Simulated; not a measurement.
## YPt$_{3}$ (Pm-3m): electronic heat capacity and spin susceptibility from the density of states

Method: DFT PBE, scalar-relativistic, plane waves, PAW.

Settings: cutoff 420 eV, Γ-centred mesh 10×10×10 on the computed 4-atom cell, Gaussian smearing of 0.10 eV; no spin polarisation.

Relaxed cell: Pm-3m, a = 4.122 Å, b = 4.122 Å, c = 4.122 Å, α = 90.00°, β = 90.00°, γ = 90.00°, 4 atoms in the primitive cell. Whether it is the stable form of this composition wasn't checked.

The density of states at the Fermi level is 3.074 states/eV in the cell of 4 atoms (1 formula unit; both spins, tetrahedra on a 15×15×15 mesh).

What Sommerfeld coefficient and Pauli susceptibility does this give?

Per formula unit N(E_F) = 3.074 states/eV. γ = (π²/3) k_B² N(E_F) N_A = 2.357 mJ/(mol K²) per state/eV, so γ = 7.2 mJ/(mol K²), a mole of formula units. χ_P = μ_B² N(E_F) N_A = 3.23×10⁻⁵ emu/mol per state/eV gives 9.9×10⁻⁵ emu/mol. This is the bare band result: a measured γ of the same phase is as a rule larger by a factor 1 + λ from phonons and spin fluctuations, the spin part of χ is larger by the Stoner factor, and a measured χ also holds orbital and core terms. N(E_F) at one energy is sensitive to the mesh where the density of states has sharp peaks.

Spin-orbit coupling is left out, which matters for the bands of heavy elements.

Cost: 1 run of about 0.74 core-minutes, on Arm Neoverse V1 (shared hosts).